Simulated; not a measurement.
## TiGe₂: a ladder of calculations

Cell of run 1: a COD entry whose atoms were relaxed with PBE, the cell held.

Space group Fddd:1 (No. 70); a = 5.0300, b = 8.5940, c = 8.8640 Å.

```
site  Wyckoff  site symmetry       x       y       z
  Ti       8a            222  0.0000  0.0000  0.0000
  Ge      16g            ..2  0.5000  0.5000  0.6700
```

One atom of each set is listed; the run and its k-mesh use a cell of 6 atoms with edges of 6.17, 5.10, 4.98 Å.

All runs are DFT with the program (plane waves and PAW, scalar-relativistic unless spin–orbit coupling is named, Γ-centred meshes, Fermi–Dirac smearing where given) in this cell.

Run 1: PBE, atoms relaxed; 420 eV, 12×12×12 k-points, smearing 0.05 eV.
Run 2: r2SCAN, at the relaxed atoms; 500 eV, 12×12×12 k-points, smearing 0.05 eV.
Run 3: PBE with spin–orbit coupling, at the relaxed atoms; 420 eV, 12×12×12 k-points, smearing 0.05 eV.
Run 4: LDA, at the relaxed atoms; 420 eV, 12×12×12 k-points, smearing 0.05 eV.
Run 5: PBEsol, at the relaxed atoms; 420 eV, 12×12×12 k-points, smearing 0.05 eV.

Problem. What does each run give, and what moves the gradients most?

Solution. 

```
run   Ti V_zz (η)    Ge V_zz (η)
  1  -3.33 (0.66)  -11.97 (0.26)
  2  -3.35 (0.68)  -12.57 (0.29)
  3  -3.33 (0.66)  -11.97 (0.26)
  4  -3.33 (0.65)  -12.16 (0.26)
  5  -3.25 (0.66)  -11.92 (0.25)
```

V_zz in 10²¹ V/m². Against run 1, the gradient tensors on these sites move by at most 0.60 in run 2 (Ge), 0.01 in run 3, 0.20 in run 4 (Ge), 0.08 in run 5 (Ti). Taken one at a time, the functional (between the two that differ most) moves the tensors on these sites by up to 0.65 (largest principal value of the change, on Ge), spin–orbit coupling by 0.01.

In runs 1, 2, 3, 4, 5 there is no gap above 0.1 eV, so the gradients can move by 10 % or more with the k-mesh. The cell isn't the equilibrium one in runs 1, 3, 4, 5 (calculated pressure 3, 3, -5, -2 GPa, with larger principal stresses), and the entry's cell may itself be off.

Time and hardware: 5 timed runs behind this (inputs of 6 atoms) took 82 s to 11 min of wall time each (median 2.2 min), on one thread of Intel Xeon Platinum 8488C (Sapphire Rapids). Launch command: `dft run input.yaml --threads 1 --pin off --max-ram 3072MiB --backend cpu --events-out ev --progress --plain --runs-dir out`. The hosts were shared, and the program was a development build.
